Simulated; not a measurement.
# F on an O site in SnO2

Theory: DFT PBE, scalar-relativistic, plane waves, PAW. Settings: 420 eV cutoff, 2×2×2 k-mesh, shifted by half a step, Gaussian smearing of 0.01 eV, collinear spin in charge 0 alone.

Host crystal, relaxed:

```
Sn O
1.0
     4.82719    0.00000    0.00000
     0.00000    4.82719    0.00000
     0.00000    0.00000    3.23815
Sn O
2 4
Cartesian
  2.4136 2.4136 1.6191
  0.0000 0.0000 0.0000
  0.9337 3.8935 1.6191
  3.8935 0.9337 1.6191
  1.4799 1.4799 0.0000
  3.3473 3.3473 0.0000
```

Supercell of 48 atoms, rows in host cell vectors: 1 1 -2; -1 1 2; 1 -1 2. Atoms relax at the host's cell, keeping the symmetry that the supercell leaves at the site. The cell is small, so energies carry finite-size errors of tenths of an eV. The host's Kohn–Sham gap is 0.68 eV.

Defect: F on an O site, charge 0.

Command:

```bash
dft run input.yaml --threads 4 --pin off --max-ram 6144MiB --backend cpu --events-out ev --progress --plain --runs-dir out
```

The input:

```yaml
crystal:
  lattice:
    - [4.8271903445, 4.8271903445, -6.4763045098]
    - [-4.8271903445, 4.8271903445, 6.4763045098]
    - [4.8271903445, -4.8271903445, 6.4763045098]
  atoms:
    - { symbol: Sn, position: [0.5, 0.375, 0.375], spin: 0.25 }
    - { symbol: Sn, position: [0.5, 0.625, 0.625] }
    - { symbol: Sn, position: [0.5, 0.875, 0.875] }
    - { symbol: Sn, position: [0.5, 0.125, 0.125] }
    - { symbol: Sn, position: [0.0, 0.875, 0.375] }
    - { symbol: Sn, position: [0.0, 0.125, 0.625] }
    - { symbol: Sn, position: [0.0, 0.375, 0.875] }
    - { symbol: Sn, position: [0.0, 0.625, 0.125] }
    - { symbol: Sn, position: [0.0, 0.0, 0.0] }
    - { symbol: Sn, position: [0.0, 0.25, 0.25] }
    - { symbol: Sn, position: [0.0, 0.5, 0.5] }
    - { symbol: Sn, position: [0.0, 0.75, 0.75] }
    - { symbol: Sn, position: [0.5, 0.5, 0.0], spin: 0.25 }
    - { symbol: Sn, position: [0.5, 0.75, 0.25], spin: 0.25 }
    - { symbol: Sn, position: [0.5, 0.0, 0.5] }
    - { symbol: Sn, position: [0.5, 0.25, 0.75] }
    - { symbol: F, position: [0.5, 0.5282882616, 0.2217117384], spin: 0.25 }
    - { symbol: O, position: [0.5, 0.7782882616, 0.4717117384] }
    - { symbol: O, position: [0.5, 0.0282882616, 0.7217117384] }
    - { symbol: O, position: [0.5, 0.2782882616, 0.9717117384] }
    - { symbol: O, position: [0.0, 0.0282882616, 0.2217117384] }
    - { symbol: O, position: [0.0, 0.2782882616, 0.4717117384] }
    - { symbol: O, position: [0.0, 0.5282882616, 0.7217117384] }
    - { symbol: O, position: [0.0, 0.7782882616, 0.9717117384] }
    - { symbol: O, position: [0.5, 0.2217117384, 0.5282882616] }
    - { symbol: O, position: [0.5, 0.4717117384, 0.7782882616] }
    - { symbol: O, position: [0.5, 0.7217117384, 0.0282882616] }
    - { symbol: O, position: [0.5, 0.9717117384, 0.2782882616] }
    - { symbol: O, position: [0.0, 0.7217117384, 0.5282882616] }
    - { symbol: O, position: [0.0, 0.9717117384, 0.7782882616] }
    - { symbol: O, position: [0.0, 0.2217117384, 0.0282882616] }
    - { symbol: O, position: [0.0, 0.4717117384, 0.2782882616] }
    - { symbol: O, position: [0.3065765231, 0.1532882616, 0.1532882616] }
    - { symbol: O, position: [0.3065765231, 0.4032882616, 0.4032882616] }
    - { symbol: O, position: [0.3065765231, 0.6532882616, 0.6532882616] }
    - { symbol: O, position: [0.3065765231, 0.9032882616, 0.9032882616] }
    - { symbol: O, position: [0.8065765231, 0.6532882616, 0.1532882616] }
    - { symbol: O, position: [0.8065765231, 0.9032882616, 0.4032882616] }
    - { symbol: O, position: [0.8065765231, 0.1532882616, 0.6532882616] }
    - { symbol: O, position: [0.8065765231, 0.4032882616, 0.9032882616] }
    - { symbol: O, position: [0.6934234769, 0.3467117384, 0.3467117384] }
    - { symbol: O, position: [0.6934234769, 0.5967117384, 0.5967117384] }
    - { symbol: O, position: [0.6934234769, 0.8467117384, 0.8467117384] }
    - { symbol: O, position: [0.6934234769, 0.0967117384, 0.0967117384] }
    - { symbol: O, position: [0.1934234769, 0.8467117384, 0.3467117384] }
    - { symbol: O, position: [0.1934234769, 0.0967117384, 0.5967117384] }
    - { symbol: O, position: [0.1934234769, 0.3467117384, 0.8467117384] }
    - { symbol: O, position: [0.1934234769, 0.5967117384, 0.0967117384] }
  host:
    lattice:
      - [4.8271903445, 0.0, 0.0]
      - [0.0, 4.8271903445, 0.0]
      - [0.0, 0.0, 3.2381522549]
    atoms:
      - { symbol: Sn, position: [0.5, 0.5, 0.5] }
      - { symbol: Sn, position: [0.0, 0.0, 0.0] }
      - { symbol: O, position: [0.1934234769, 0.8065765231, 0.5] }
      - { symbol: O, position: [0.8065765231, 0.1934234769, 0.5] }
      - { symbol: O, position: [0.3065765231, 0.3065765231, 0.0] }
      - { symbol: O, position: [0.6934234769, 0.6934234769, 0.0] }
basis:
  ecutwfc: 420
  xc_grid: 2
kpoints:
  mp_grid: { grid: [2, 2, 2], shift: [0.5, 0.5, 0.5] }
hamiltonian:
  xc: pbe
scf:
  occupations: { method: gaussian, width: 0.01 }
output:
  forces: true
  stress: false
  eigenvalues: true
  populations: true
  charged_corrections:
    defect_position: [0.5, 0.52828826, 0.22171174]
    epsilon: [[14.0248, 0.0, 0.0], [0.0, 14.0248, 0.0], [0.0, 0.0, 10.8937]]
  write_density: true
  write_potential: true
  elf: true
  volumetric_format: npy
magnetization:
  spin_polarized: true
relax:
  adjacent_minimum: "off"
  f_tol: 0.025
  max_steps: 45
```

From the output:

```
Warning: RAYON_NUM_THREADS=4 ignored (pool sized by the plan → 4); use --threads N
Crystal: 48 atoms, lattice volume = 603.637 Å³
Basis set: ecut = 420 eV, 11809 PW (Γ), exchange–correlation on 128×128×128 points (8 copies of the dense FFT grid, shifted against one another)
Bands: 257, of which v1, the nominal top of the filled ones, is band 209 counted from 1 (208 counted from 0)
Symmetry: 4 space group operations
Space group: Fmm2 (ITA 42), of the structure as read, at distance tolerance 8.5e-5 Å
k-points: 3 of 8 (time reversal used)
relax step   1: F+E_penalty+E_count = -114784.05112702 eV  Δ(F+E_penalty+E_count) = +0.000e0 eV  max|allowed force component| = 2.559e0 eV/Å  Δτ_max = 0.0000 Å
relax step   2: F+E_penalty+E_count = -114784.73958781 eV  Δ(F+E_penalty+E_count) = -6.885e-1 eV  max|allowed force component| = 2.823e-1 eV/Å  Δτ_max = 0.1310 Å
relax step   3: F+E_penalty+E_count = -114784.79645500 eV  Δ(F+E_penalty+E_count) = -5.687e-2 eV  max|allowed force component| = 1.418e-1 eV/Å  Δτ_max = 0.0319 Å
relax step   4: F+E_penalty+E_count = -114784.80504601 eV  Δ(F+E_penalty+E_count) = -8.591e-3 eV  max|allowed force component| = 1.727e-2 eV/Å  Δτ_max = 0.0164 Å
relax step   5: F+E_penalty+E_count = -114784.80504658 eV  Δ(F+E_penalty+E_count) = -5.740e-7 eV  max|allowed force component| = 1.717e-2 eV/Å  Δτ_max = 0.0000 Å
SCF converged after 4 iterations
Free energy (F): -114784.805047 eV
E sigma→0 (E₀):  -114784.804274 eV
Fermi energy:    10.691110 eV
```

The relaxation gained 0.75 eV in 5 steps. Time: 5.4 min on 4 threads of Arm Neoverse V2, with other jobs on the host, peak memory 3.3 GiB.